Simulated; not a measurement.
The system is TePtSe.

```
CELL_PARAMETERS angstrom
3.90767 0.00000 0.00000
-1.95383 3.38414 0.00000
0.00000 0.00000 5.34241
ATOMIC_POSITIONS crystal
Pt 0.33333 0.66667 0.99249
Te 0.00000 0.00000 0.25261
Se 0.66667 0.33333 0.75490
```

The cell comes from a database or a generator and needn't be the stable form of this composition.

* Program: an electronic-structure code
* Task: relaxation of cell and atoms
* Functional: PBEsol
* Potentials or basis: JTH PAW
* Cutoff: 750 eV (not typed: the program's choice for these potentials)
* k mesh: 8 × 8 × 5
* Occupations: fermi-dirac, width 0.05 eV
* Spin: no spin polarisation

At the start: volume 23.55 Å³/atom.

Q: How do energy, volume and symmetry change on relaxing?

A: It ends after 7 steps and the volume is 21.89 Å³/atom (-7.0 %); space group P3m1 (No. 156, to 0.05 Å).

Step by step:
```tsv
step	energy change (eV)	largest force (eV/Å)	volume (Å³)
1	0.0000	0.3064	70.65
2	-0.0332	0.3317	65.31
3	-0.0585	0.1537	66.08
4	-0.0624	0.0402	65.36
5	-0.0628	0.0036	65.77
6	-0.0628	0.0020	65.68
7	-0.0626	0.0020	65.68
```

Final structure:
```
CELL_PARAMETERS angstrom
3.92055 0.00000 0.00000
-1.96027 3.39529 0.00000
0.00000 0.00000 4.93411
ATOMIC_POSITIONS crystal
Pt 0.33333 0.66667 0.98879
Te 0.00000 0.00000 0.27260
Se 0.66667 0.33333 0.73862
```

Caveat: the plane-wave basis is chosen anew once the cell has moved, so the energies of steps on either side of that aren't comparable.

The PBEsol cell relaxation behind this (3 atoms in its input) took 77 s (wall time) on 2 threads of Intel Xeon at 2.5 GHz (Skylake/Cascade Lake), with a peak memory of 0.55 GiB. Launch command: `dft run input.yaml --threads 2 --pin off --max-ram 5632MiB --backend cpu --events-out ev --progress --plain --runs-dir out`. The host was shared, and the program was a development build.
